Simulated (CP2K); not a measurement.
# HfS2 (P-3m1) in CP2K: settings compared

Aim: see how the results for HfS2 move with the level of theory and the settings. Levels: PBEsol, LDA, r2SCAN, TB-mBJ. Tasks: band structure.

Program: CP2K 2026.2. These are calculated values, not measurements. Logs are shortened: lines on timing, memory, paths and dates and some standing lists are left out, and cuts for length are marked.

**Measured values to compare with.**

“Stress-Tuned Optical Transitions in Layered 1T-MX2 (M=Hf, Zr, Sn; X=S, Se) Crystals”, 2022, pmc:9565717 quotes, for a bulk crystal of HfS2: band gap 1.96 eV (indirect).

From “Stress-Tuned Optical Transitions in Layered 1T-MX2 (M= Hf, Zr, Sn; X= S, Se) Crystals”, 2022, arxiv:2210.12074, for a bulk crystal of HfS2: band gap 1.96 eV (indirect).

The results are compared with them further down.

**1. The structure**

It takes space group P-3m1 (No. 164, trigonal). The conventional cell has a = 3.640 Å, b = 3.640 Å, c = 6.056 Å, α = 90.00°, β = 90.00°, γ = 120.00°. Hf (site symmetry -3m) has 6 S at 2.54 Å as nearest neighbours. S (site symmetry 3m) has 3 Hf at 2.54 Å as nearest neighbours.

The cell is a database's computed one.

**2. Band structure, PBEsol**

The input, hfs2_bands.inp:

```
&GLOBAL
  PROJECT hfs2_bands
  RUN_TYPE ENERGY_FORCE
  PRINT_LEVEL LOW
&END GLOBAL
&FORCE_EVAL
  METHOD QS
  STRESS_TENSOR ANALYTICAL
  &DFT
    BASIS_SET_FILE_NAME BASIS_MOLOPT_UZH
    POTENTIAL_FILE_NAME POTENTIAL_UZH
    &MGRID
      CUTOFF 450
      REL_CUTOFF 60
      NGRIDS 4
    &END MGRID
    &QS
      METHOD GPW
      EPS_DEFAULT 1.0E-10
    &END QS
    &KPOINTS
      SCHEME MONKHORST-PACK 8 8 5
      GAMMA_CENTERED T
      SYMMETRY T
      SYMMETRY_BACKEND SPGLIB
    &END KPOINTS
    &SCF
      SCF_GUESS ATOMIC
      EPS_SCF 1.0E-6
      MAX_SCF 100
      ADDED_MOS 15
      CHOLESKY OFF
      EPS_EIGVAL 1.0E-7
      &DIAGONALIZATION ON
        ALGORITHM STANDARD
      &END DIAGONALIZATION
      &MIXING ON
        METHOD BROYDEN_MIXING
        ALPHA 0.4
        BETA 1.5
        NBUFFER 8
      &END MIXING
      &SMEAR ON
        METHOD FERMI_DIRAC
        ELECTRONIC_TEMPERATURE [K] 116.045
      &END SMEAR
    &END SCF
    &XC
      &XC_FUNCTIONAL
        &GGA_X_PBE_SOL
        &END GGA_X_PBE_SOL
        &GGA_C_PBE_SOL
        &END GGA_C_PBE_SOL
      &END XC_FUNCTIONAL
    &END XC
    &PRINT
      &KPOINTS ON
      &END KPOINTS
      &MULLIKEN ON
      &END MULLIKEN
      &MO ON
        ENERGIES T
        OCCUPATION_NUMBERS T
        &EACH
          QS_SCF 0
        &END EACH
        ADD_LAST NUMERIC
      &END MO
      &LOWDIN ON
      &END LOWDIN
      &HIRSHFELD ON
        SHAPE_FUNCTION DENSITY
      &END HIRSHFELD
      &BAND_STRUCTURE
        FILE_NAME bands.bs
        ADDED_MOS 6
        &KPOINT_SET
          UNITS B_VECTOR
          NPOINTS 6
          SPECIAL_POINT GAMMA 0.00000000 0.00000000 0.00000000
          SPECIAL_POINT M 0.50000000 0.00000000 0.00000000
          SPECIAL_POINT K 0.33333333 0.33333333 0.00000000
          SPECIAL_POINT GAMMA 0.00000000 0.00000000 0.00000000
          SPECIAL_POINT A 0.00000000 0.00000000 0.50000000
          SPECIAL_POINT L 0.50000000 0.00000000 0.50000000
          SPECIAL_POINT H 0.33333333 0.33333333 0.50000000
          SPECIAL_POINT A 0.00000000 0.00000000 0.50000000
        &END KPOINT_SET
        &KPOINT_SET
          UNITS B_VECTOR
          NPOINTS 6
          SPECIAL_POINT L 0.50000000 0.00000000 0.50000000
          SPECIAL_POINT M 0.50000000 0.00000000 0.00000000
        &END KPOINT_SET
        &KPOINT_SET
          UNITS B_VECTOR
          NPOINTS 6
          SPECIAL_POINT K 0.33333333 0.33333333 0.00000000
          SPECIAL_POINT H 0.33333333 0.33333333 0.50000000
        &END KPOINT_SET
      &END BAND_STRUCTURE
    &END PRINT
  &END DFT
  &SUBSYS
    &CELL
      A 3.6396641800 0.0000000000 0.0000000000
      B -1.8198320900 3.1520416411 0.0000000000
      C 0.0000000000 0.0000000000 6.0555624700
      PERIODIC XYZ
    &END CELL
    &COORD
      SCALED
      Hf  0.0000000000 0.0000000000 0.0000000000
      S   0.3333333333 0.6666666667 0.2360479500
      S   0.6666666667 0.3333333333 0.7639520500
    &END COORD
    &KIND Hf
      BASIS_SET TZVP-MOLOPT-PBE-GTH-q12
      POTENTIAL GTH-PBE-q12
    &END KIND
    &KIND S
      BASIS_SET TZVP-MOLOPT-PBE-GTH-q6
      POTENTIAL GTH-PBE-q6
    &END KIND
    &PRINT
      &ATOMIC_COORDINATES ON
      &END ATOMIC_COORDINATES
      &CELL ON
      &END CELL
      &SYMMETRY ON
      &END SYMMETRY
    &END PRINT
  &END SUBSYS
  &PRINT
    &FORCES ON
    &END FORCES
    &STRESS_TENSOR ON
    &END STRESS_TENSOR
  &END PRINT
&END FORCE_EVAL
```

Potentials or basis: POTENTIAL_UZH Hf GTH-PBE-q12, S GTH-PBE-q6; TZVP-MOLOPT-PBE-GTH basis.

Started as:

```
$ OMP_NUM_THREADS=1 cp2k.psmp -i hfs2_bands.inp -o hfs2_bands.out
```

hfs2_bands.out:

```text

 CP2K| version string:                                       CP2K version 2026.2
 CP2K| Input file name                                            hfs2_bands.inp

 GLOBAL| Force Environment number                                              1
 GLOBAL| Basis set file name                                    BASIS_MOLOPT_UZH
 GLOBAL| Potential file name                                       POTENTIAL_UZH
 GLOBAL| MM Potential file name                                     MM_POTENTIAL
 GLOBAL| Coordinate file name                                      __STD_INPUT__
 GLOBAL| Method name                                                        CP2K
 GLOBAL| Project name                                                 hfs2_bands
 GLOBAL| Run type                                                   ENERGY_FORCE
 GLOBAL| FFT library                                                       FFTW3
[... 6 lines left out ...]
 GLOBAL| Total number of message passing processes                             1
 GLOBAL| Number of threads for this process                                    1
 GLOBAL| CPU model name                                                  UNKNOWN

 CELL| Volume [angstrom^3]:                                            69.471672
 CELL| Vector a [angstrom]:       3.640     0.000     0.000   |a| =     3.639664
 CELL| Vector b [angstrom]:      -1.820     3.152     0.000   |b| =     3.639664
 CELL| Vector c [angstrom]:       0.000     0.000     6.056   |c| =     6.055562
 CELL| Angle (b,c), alpha [degree]:                                    90.000000
 CELL| Angle (a,c), beta  [degree]:                                    90.000000
 CELL| Angle (a,b), gamma [degree]:                                   120.000000
 CELL| Numerically orthorhombic:                                              NO
 CELL| Periodicity                                                           XYZ

 CELL_REF| Volume [angstrom^3]:                                        69.471672
 CELL_REF| Vector a [angstrom     3.640     0.000     0.000   |a| =     3.639664
 CELL_REF| Vector b [angstrom    -1.820     3.152     0.000   |b| =     3.639664
 CELL_REF| Vector c [angstrom     0.000     0.000     6.056   |c| =     6.055562
 CELL_REF| Angle (b,c), alpha [degree]:                                90.000000
 CELL_REF| Angle (a,c), beta  [degree]:                                90.000000
 CELL_REF| Angle (a,b), gamma [degree]:                               120.000000
 CELL_REF| Numerically orthorhombic:                                          NO
 CELL_REF| Periodicity                                                       XYZ
[... 10 lines left out ...]

  Total number of            - Atomic kinds:                                   2
                             - Atoms:                                          3
                             - Shell sets:                                     3
                             - Shells:                                        25
                             - Primitive Cartesian functions:                 13
                             - Cartesian basis functions:                     77
                             - Spherical basis functions:                     69

  Maximum angular momentum of- Orbital basis functions:                        3
                             - Local part of the GTH pseudopotential:          2
                             - Non-local part of the GTH pseudopotential:      4

 MODULE QUICKSTEP: ATOMIC COORDINATES IN ANGSTROM

   Atom Kind Element         X             Y             Z       Z(eff)     Mass
      1    1 Hf   72      0.000000      0.000000      0.000000  12.0000 178.4900
      2    2 S    16     -0.000000      2.101361      1.429403   6.0000  32.0650
      3    2 S    16      1.819832      1.050681      4.626159   6.0000  32.0650

 Crystal Symmetry Information
       International Symbol:                                               P-3m1
       Point Group Symbol:                                                   -3m
       Schoenflies Symbol:                                                 D3d^3
       Number of Symmetry Operations:                                         12

 SCF PARAMETERS         Density guess:                                    ATOMIC
                        --------------------------------------------------------
                        max_scf:                                             100
[... 7 lines left out ...]
                        --------------------------------------------------------
                        level_shift [a.u.]:                             0.000000
                        added MOs                                        15    0
                        --------------------------------------------------------
                        Mixing method:                            BROYDEN_MIXING
                                                charge density mixing in g-space
                        --------------------------------------------------------
                        Smear method:                                FERMI_DIRAC
                        Electronic temperature [K]:                        116.0
[... 85 lines left out ...]
    13 Broy./Diag. 0.40E+00    1.5     0.00000246       -69.7654439656  7.96E-06
    14 Broy./Diag. 0.40E+00    1.5     0.00000200       -69.7654528565 -8.89E-06
    15 Broy./Diag. 0.40E+00    1.5     0.00000138       -69.7654610556 -8.20E-06
    16 Broy./Diag. 0.40E+00    1.5     0.00000047       -69.7654644448 -3.39E-06

  *** SCF run converged in    16 steps ***

  Electronic density on regular grids:        -23.9999999993        0.0000000007
  Core density on regular grids:               23.9999999972       -0.0000000028
  Total charge density on r-space grids:       -0.0000000021
  Total charge density g-space grids:          -0.0000000021

  Overlap energy of the core charge distribution:               0.00000000065496
  Self energy of the core charge distribution:               -120.74931126575235
  Core Hamiltonian energy:                                     25.90358811578103
  Hartree energy:                                              35.53580081178234
  Exchange-correlation energy:                                -10.45554210727595
  Electronic entropic energy:                                  -0.00000000000002
  Fermi energy:                                                 0.17576240618726

  Total energy:                                               -69.76546444480999
  Total energy (extrapolated to T->0):                        -69.76546444480998

 MO| EIGENVALUES AND OCCUPATION NUMBERS FOR K POINT 1
 MO|
 MO|  Index      Eigenvalue [a.u.]        Eigenvalue [eV]             Occupation
 MO|      1              -2.069853             -56.323559               2.000000
 MO|      2              -0.953877             -25.956302               2.000000
 MO|      3              -0.951925             -25.903183               2.000000
 MO|      4              -0.950500             -25.864430               2.000000
 MO|      5              -0.256416              -6.977438               2.000000
 MO|      6              -0.250107              -6.805751               2.000000
[... 461 lines left out ...]
 MO|     26               0.724094              19.703600               0.000000
 MO|     27               0.732548              19.933657               0.000000
 MO| Sum:                                                              24.000000
 MO| E(Fermi):            0.175762 a.u.          4.782738 eV
 MO| Band gap:            0.107853 a.u.          2.934817 eV

 [... the levels of further k-points ...]

 !-----------------------------------------------------------------------------!
                     Mulliken Population Analysis

 #  Atom  Element  Kind  Atomic population                           Net charge
       1     Hf       1         11.289616                              0.710384
       2     S        2          6.355192                             -0.355192
       3     S        2          6.355192                             -0.355192
 # Total charge                             24.000000                  0.000000

 !-----------------------------------------------------------------------------!

 !-----------------------------------------------------------------------------!
                           Hirshfeld Charges

  #Atom  Element  Kind  Ref Charge     Population                    Net charge
      1       Hf     1      12.000         11.656                         0.344
      2       S      2       6.000          6.172                        -0.172
      3       S      2       6.000          6.172                        -0.172

  Total Charge                                                            0.000
 !-----------------------------------------------------------------------------!

 LOWDIN POPULATION ANALYSIS

 #  Atom  Element  Kind  Atomic population                           Net charge
       1     Hf       1         13.185461                             -1.185461
       2     S        2          5.407270                              0.592730
       3     S        2          5.407270                              0.592730
 # Total charge                             24.000000                  0.000000

 KPOINTS| Band Structure Calculation
 KPOINTS| Number of k-point sets                                               3
 KPOINTS| Number of added MOs/bands                                            6
 KPOINTS| Number of k-points in set    1                                      43
 KPOINTS| In units of b-vector [2pi/Bohr]
 KPOINTS| Special point     1       GAMMA     0.000000     0.000000     0.000000
 KPOINTS| Special point     2           M     0.500000     0.000000     0.000000
 KPOINTS| Special point     3           K     0.333333     0.333333     0.000000
 KPOINTS| Special point     4       GAMMA     0.000000     0.000000     0.000000
 KPOINTS| Special point     5           A     0.000000     0.000000     0.500000
 KPOINTS| Special point     6           L     0.500000     0.000000     0.500000
 KPOINTS| Special point     7           H     0.333333     0.333333     0.500000
 KPOINTS| Special point     8           A     0.000000     0.000000     0.500000
 KPOINTS| Number of k-points in set    2                                       7
 KPOINTS| In units of b-vector [2pi/Bohr]
 KPOINTS| Special point     1           L     0.500000     0.000000     0.500000
 KPOINTS| Special point     2           M     0.500000     0.000000     0.000000
 KPOINTS| Number of k-points in set    3                                       7
 KPOINTS| In units of b-vector [2pi/Bohr]
 KPOINTS| Special point     1           K     0.333333     0.333333     0.000000
 KPOINTS| Special point     2           H     0.333333     0.333333     0.500000

 ENERGY| Total FORCE_EVAL ( QS ) energy [hartree]            -69.765463151721335

 FORCES| Atomic forces [hartree/bohr]
 FORCES|   Atom     x               y               z               |f|
 FORCES|      1  9.31304926E-11 -9.02093379E-10 -1.25706457E-08   1.26033162E-08
 FORCES|      2 -4.11057260E-11 -8.28214117E-10  2.12683657E-05   2.12683657E-05
 FORCES|      3 -4.43823281E-11  1.71245044E-09 -2.12558824E-05   2.12558825E-05
 FORCES| Sum     7.64243848E-12 -1.78570539E-11 -8.73453138E-11
 FORCES| Total atomic force                                       8.94789645E-11

 STRESS| Analytical stress tensor [bar]
 STRESS|                        x                   y                   z
 STRESS|      x       -2.25795605468E+04  -1.29892276122E-02   7.23232030726E-04
 STRESS|      y       -1.29892276122E-02  -2.25795833674E+04  -6.82065375477E-04
 STRESS|      z        7.23232030726E-04  -6.82065375477E-04  -6.41951470949E+03
 STRESS| 1/3 Trace                                            -1.71928862079E+04
 STRESS| Determinant                                          -3.27290656880E+12

 STRESS| Eigenvectors and eigenvalues of the analytical stress tensor [bar]
 STRESS|                        1                   2                   3
 STRESS| Eigenvalues  -2.25795892463E+04  -2.25795546679E+04  -6.41951470949E+03
 STRESS|      x           0.412329280011      0.911034886734      0.000000044754
 STRESS|      y           0.911034886734     -0.412329280011     -0.000000042207
 STRESS|      z           0.000000019998     -0.000000058176      1.000000000000
```

Wall time 29 s (1 thread of Arm Neoverse V2, shared host); peak memory 0.34 GiB.

Results:

```yaml
Free_energy: -1898.4148 eV
Pressure: -1.7 GPa
Band_gap_on_the_k_mesh: 1.18 eV, indirect (least direct gap 1.89 eV)
Band_gap_along_the_path: 1.16 eV, indirect (least direct gap 1.96 eV)
Mulliken_charges: Hf +0.71; S -0.36 e
Hirshfeld_charges: Hf +0.34; S -0.17 e
```

Stress tensor (GPa, compression positive):
```
-2.26  0.00  0.00
 0.00 -2.26  0.00
 0.00  0.00 -0.64
```

Levels at the corners of the path, in eV from the valence-band top:
```
point  band 8  band 9  band 10  band 11  band 12  band 13  band 14  band 15  band 16  band 17
    Γ   -2.76   -2.76    -0.07    -0.04    -0.04     2.03     2.03     2.74     5.37     5.66
    M   -2.87   -2.43    -2.39    -1.75    -1.24     1.31     4.13     4.14     6.41     6.57
    K   -3.49   -3.49    -2.02    -2.02    -1.62     2.63     3.78     3.78     5.78     5.78
    Γ   -2.76   -2.76    -0.07    -0.04    -0.04     2.03     2.03     2.74     5.37     5.66
    A   -2.73   -2.73    -1.64    -0.13    -0.13     2.00     2.00     2.97     5.99     5.99
    L   -3.34   -2.54    -2.26    -1.07    -0.89     1.16     4.12     4.18     5.98     6.12
    H   -3.64   -3.64    -2.03    -1.73    -1.73     2.81     3.49     3.49     6.32     6.32
    A   -2.73   -2.73    -1.64    -0.13    -0.13     2.00     2.00     2.97     5.99     5.99
    L   -3.34   -2.54    -2.26    -1.07    -0.89     1.16     4.12     4.18     5.98     6.12
    M   -2.87   -2.43    -2.39    -1.75    -1.24     1.31     4.13     4.14     6.41     6.57
    K   -3.49   -3.49    -2.02    -2.02    -1.62     2.63     3.78     3.78     5.78     5.78
    H   -3.64   -3.64    -2.03    -1.73    -1.73     2.81     3.49     3.49     6.32     6.32
```

Caveat: Mulliken charges move with the basis; the potentials were made for another functional, which shifts forces and pressure; spin-orbit coupling is left out, which moves the levels of the heavy elements; this functional lacks dispersion, which binds the layers, so the pressure and a relaxed spacing across them are unreliable; the basis of atomic orbitals isn't converged, which shifts pressures, moduli and gaps.

[end of part 1 of 3]
